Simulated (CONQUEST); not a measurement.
AlAs:

```
CELL_PARAMETERS angstrom
4.00279 0.00000 0.00000
0.00000 4.00279 0.00000
0.00000 0.00000 5.66080
ATOMIC_POSITIONS crystal
As 0.00000 0.50000 0.25000
As 0.50000 0.00000 0.75000
Al 0.00000 0.00000 0.00000
Al 0.50000 0.50000 0.50000
```

| Property | Result |
| --- | --- |
| Program | CONQUEST 1.3 |
| Task | single point |
| Functional | PBE |
| Potentials or basis | PseudoDojo NC PBE, DZP, grid cutoff 120 Ha |
| k mesh | 7 × 7 × 5 |
| Occupations | fermi-dirac, width 0.05 eV |
| Spin | no spin polarisation |

On this cell: pressure 3.2 GPa; largest force zero by symmetry; band gap on the k mesh 1.40 eV.

The same run follows on a disturbed copy (atoms moved at random, drawn with an rms of 0.05 Å):

```
As Al
1.0
     4.00279    0.00000    0.00000
     0.00000    4.00279    0.00000
     0.00000    0.00000    5.66080
As Al
2 2
Cartesian
  1.9502 3.9937 4.2431
  3.9516 1.9923 1.4127
  1.9962 2.0192 2.7889
  3.9976 0.0178 5.6193
```

Task: What does the disturbed cell give?

Result: The energy moves by +10.9 meV/atom; pressure 3.3 GPa; largest force 0.682 eV/Å; band gap on the k mesh 1.22 eV.

Forces in eV/Å, atoms in the order of the input:
```
As   0.501  0.225 -0.402
As   0.501  0.225 -0.402
Al  -0.500 -0.233  0.400
Al  -0.500 -0.233  0.400
```

Caveats: an odd mesh through Γ misses points on the zone boundary, where band edges often lie; the basis of atomic orbitals isn't converged, which shifts pressures, moduli and gaps; the run breaks the cell's symmetry a little (some runs).

Timing: two timed runs behind this (PBE single point) took 39 s of wall time each, on one thread of Intel Xeon Gold 6455B (Sapphire Rapids). Launch command: `Conquest`. The hosts were shared with other jobs, which can slow a run.
